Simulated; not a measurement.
A plane-wave DFT run (scalar-relativistic PAW potentials unless the input names others): input and command.

```yaml
crystal:
  lattice:
    - [1.16334199, -4.39416195, 0.0]
    - [1.16334199, 4.39416195, 0.0]
    - [0.0, 0.0, 2.32745034]
  atoms:
    - { symbol: Al, position: [0.0, 0.0, 0.0] }
    - { symbol: Cr, position: [0.64813995, 0.35186005, 0.5] }
    - { symbol: Cr, position: [0.35186005, 0.64813995, 0.5] }
    - { symbol: B, position: [0.79494687, 0.20505313, 0.0] }
    - { symbol: B, position: [0.20505313, 0.79494687, 0.0] }
basis:
  ecutwfc: 420
kpoints:
  mp_grid: { grid: [12, 12, 12] }
hamiltonian:
  xc: pbe
scf:
  occupations: { method: gaussian, width: 0.1 }
  max_iter: 60
output:
  forces: true
  eigenvalues: true
  stress: true
relax:
  adjacent_minimum: "off"
  f_tol: 0.01
  max_steps: 40
```

```bash
dft run input.yaml --threads 1 --pin off --max-ram 2560MiB --backend cpu --events-out ev --progress --plain --runs-dir out
```

Abridged log:
```
Warning: output.stress: scf.convergence.dr2_threshold = 1e-7 eV (the SCF's general default) is looser than the 5e-10 eV advised for a printed stress (1e-10 eV for each atom of the cell: 5). ...
Basis set: ecut = 420 eV, 471 PW (Γ), exchange–correlation on 64×64×32 points (8 copies of the dense FFT grid, shifted against one another)
Bands: 24, of which v1, the nominal top of the filled ones, is band 19 counted from 1 (18 counted from 0)
Symmetry: 8 space group operations
k-points: 301 of 1728
SCF iter   1: F=—  HF=-7580.755536 eV  |F-HF|=—  |Δ(HF+E_count)|=         —  Δρ=7.75e-2  dr2=3.10e0  ethr=1.77e-3  ⟨swp⟩=7.9  Hψ=39319  notcnv=0
SCF iter   2: F=—  HF=-7580.494081 eV  |F-HF|=—  |Δ(HF+E_count)|=   2.61e-1  Δρ=7.35e-2  dr2=2.44e0  ethr=1.77e-3  ⟨swp⟩=4.0  Hψ=18479  notcnv=0  defer=342
SCF iter   3: F=—  HF=-7579.952988 eV  |F-HF|=—  |Δ(HF+E_count)|=   5.41e-1  Δρ=1.43e-2  dr2=3.64e-2  ethr=1.77e-3  ⟨swp⟩=3.1  Hψ=14444  notcnv=0  defer=351
SCF iter   4: F=—  HF=-7579.938461 eV  |F-HF|=—  |Δ(HF+E_count)|=   1.45e-2  Δρ=2.98e-3  dr2=1.75e-3  ethr=9.83e-5  ⟨swp⟩=2.4  Hψ=11720  notcnv=0  defer=345
SCF iter   5: F=—  HF=-7579.937571 eV  |F-HF|=—  |Δ(HF+E_count)|=   8.91e-4  Δρ=7.70e-4  dr2=1.15e-4  ethr=4.74e-6  ⟨swp⟩=2.5  Hψ=11849  notcnv=0  defer=346
SCF iter   6: F=—  HF=-7579.937521 eV  |F-HF|=—  |Δ(HF+E_count)|=   4.93e-5  Δρ=1.69e-4  dr2=5.19e-6  ethr=3.11e-7  ⟨swp⟩=2.0  Hψ=9829  notcnv=0  defer=346
SCF iter   7: F=-7579.937520 eV  HF=-7579.937520 eV  |F-HF|=9.35e-8  |Δ(HF+E_count)|=   1.57e-6  Δρ=3.38e-5  dr2=1.14e-7  ethr=6.76e-9  ⟨swp⟩=13.2  Hψ=38891  notcnv=0
SCF 1 converged in 7 iterations: F = -7579.937520 eV  dr2 = 1.14e-7
relax step   1: F+E_penalty+E_count = -7579.93751962 eV  Δ(F+E_penalty+E_count) = +0.000e0 eV  max|allowed force component| = 1.293e1 eV/Å  Δτ_max = 0.0000 Å  (7 SCF iters, dr2 threshold 2.50e-6 eV, accepted)
Initial density: handed on by an earlier stage of this run
Initial wavefunctions: those handed on with the density
SCF iter   1: F=—  HF=-7580.888910 eV  |F-HF|=—  |Δ(HF+E_count)|=         —  Δρ=1.91e-2  dr2=2.31e-1  ethr=6.21e-4  ⟨swp⟩=1.2  Hψ=30857  notcnv=0  defer=316
   ...
SCF iter   5: F=-7581.398209 eV  HF=-7581.398209 eV  |F-HF|=3.81e-8  |Δ(HF+E_count)|=   1.80e-7  Δρ=1.17e-5  dr2=3.79e-8  ethr=1.09e-9  ⟨swp⟩=2.5  Hψ=11763  notcnv=0  defer=220
SCF iter   6: F=-7581.398209 eV  HF=-7581.398209 eV  |F-HF|=3.01e-9  |Δ(HF+E_count)|=   1.62e-8  Δρ=4.63e-6  dr2=2.90e-9  ethr=1.02e-10  ⟨swp⟩=6.7  Hψ=26578  notcnv=0
SCF 5 converged in 6 iterations: F = -7581.398209 eV  dr2 = 2.90e-9
relax step   5: F+E_penalty+E_count = -7581.39820875 eV  Δ(F+E_penalty+E_count) = -1.499e-3 eV  max|allowed force component| = 1.935e-3 eV/Å  Δτ_max = 0.0031 Å  (6 SCF iters, dr2 threshold 5.96e-6 eV, accepted)
SCF iter   1: F=—  HF=-7581.398190 eV  |F-HF|=—  |Δ(HF+E_count)|=         —  Δρ=1.22e-5  dr2=2.74e-8  ethr=7.59e-11  ⟨swp⟩=1.3  Hψ=21788  notcnv=0
SCF iter   2: F=-7581.398209 eV  HF=-7581.398209 eV  |F-HF|=2.64e-9  |Δ(HF+E_count)|=   1.91e-5  Δρ=4.21e-6  dr2=3.78e-9  ethr=7.39e-11  ⟨swp⟩=3.1  Hψ=13531  notcnv=0
SCF iter   3: F=-7581.398209 eV  HF=-7581.398209 eV  |F-HF|=1.35e-9  |Δ(HF+E_count)|=  4.36e-10  Δρ=2.95e-6  dr2=2.00e-9  ethr=1.02e-11  ⟨swp⟩=1.2  Hψ=6980  notcnv=0
SCF iter   4: F=-7581.398209 eV  HF=-7581.398209 eV  |F-HF|=3.46e-11  |Δ(HF+E_count)|=  5.78e-10  Δρ=8.24e-7  dr2=8.29e-11  ethr=5.41e-12  ⟨swp⟩=2.0  Hψ=9679  notcnv=0
SCF iter   5: F=-7581.398209 eV  HF=-7581.398209 eV  |F-HF|=2.55e-11  |Δ(HF+E_count)|=  1.82e-12  Δρ=5.56e-7  dr2=4.50e-11  ethr=1.00e-12  ⟨swp⟩=1.1  Hψ=6942  notcnv=0
SCF iter   6: F=-7581.398209 eV  HF=-7581.398209 eV  |F-HF|=1.00e-11  |Δ(HF+E_count)|=  2.73e-12  Δρ=2.97e-7  dr2=1.65e-11  ethr=1.00e-12  ⟨swp⟩=1.5  Hψ=16254  notcnv=0
SCF 6 converged in 6 iterations: F = -7581.398209 eV  dr2 = 1.65e-11
relax step   6: F+E_penalty+E_count = -7581.39820876 eV  Δ(F+E_penalty+E_count) = -1.530e-9 eV  max|allowed force component| = 1.961e-3 eV/Å  Δτ_max = 0.0000 Å  (6 SCF iters, accepted)
SCF converged after 6 iterations
Free energy (F): -7581.398209 eV
Harris-Foulkes:  -7581.398209 eV  (|F-HF|=1.00e-11)
Internal energy: -7581.391858 eV  (E = F + TS)
E sigma→0 (E₀):  -7581.395033 eV
Entropy (-TS):   -0.006351 eV (-1.270 meV/atom)
Fermi energy:    31.436492 eV
--- Forces (eV/Å), atoms counted from 1 ---
  atom   1  Al     0.00000000     0.00000000     0.00000000
  atom   2  Cr     0.00000000    -0.00085549     0.00000000
  atom   3  Cr     0.00000000     0.00085549     0.00000000
  atom   4  B      0.00000000     0.00196125     0.00000000
  atom   5  B      0.00000000    -0.00196125     0.00000000
--- Stress (GPa, compression-positive) ---
      640.471806       0.000000       0.000000
        0.000000     597.180534       0.000000
        0.000000       0.000000     611.056567
  P = ⅓ Tr σ = 616.2363 GPa (6162.363 kbar)
--- Relaxed structure (6 steps of the walk, 6 accepted, 0 SCFs on fresh bases) ---
  F+E_penalty+E_count = -7581.39820876 eV   max|allowed force component| = 1.961e-3 eV/Å
  atoms:
    - { symbol: Al, position: [0.0, 0.0, 0.0] }
    - { symbol: Cr, position: [0.63497770, 0.36502229, 0.50000000] }
    - { symbol: Cr, position: [0.36502229, 0.63497770, 0.50000000] }
    - { symbol: B, position: [0.79718953, 0.20281046, 0.0] }
    - { symbol: B, position: [0.20281046, 0.79718953, 0.0] }
```

Problem. The run was meant for a cell not far from equilibrium. What should be changed?

Solution. The fault is a lattice far too small (lattice vectors times 0.800). Setting it back cures it. The run converged all the same, with an energy at zero smearing 5.1 eV/atom above the reference's, pressure 616.24 GPa, largest force 0.002 eV/Å, no gap on the mesh, so convergence alone doesn't show that an input is right. A reference run of the cell with lattice vectors 1.4542 -5.4927 0.0000; 1.4542 5.4927 0.0000; 0.0000 0.0000 2.9093 Å and the atoms in their places converged, and the end of its own relaxation has pressure 4.40 GPa, largest force 0.000 eV/Å, no gap on the mesh (its cell was held, or driven to that pressure on purpose).

It took 41 s on 1 thread of Intel(R) Xeon(R) 6975P-C (Granite Rapids) (shared host), peak memory 0.57 GiB.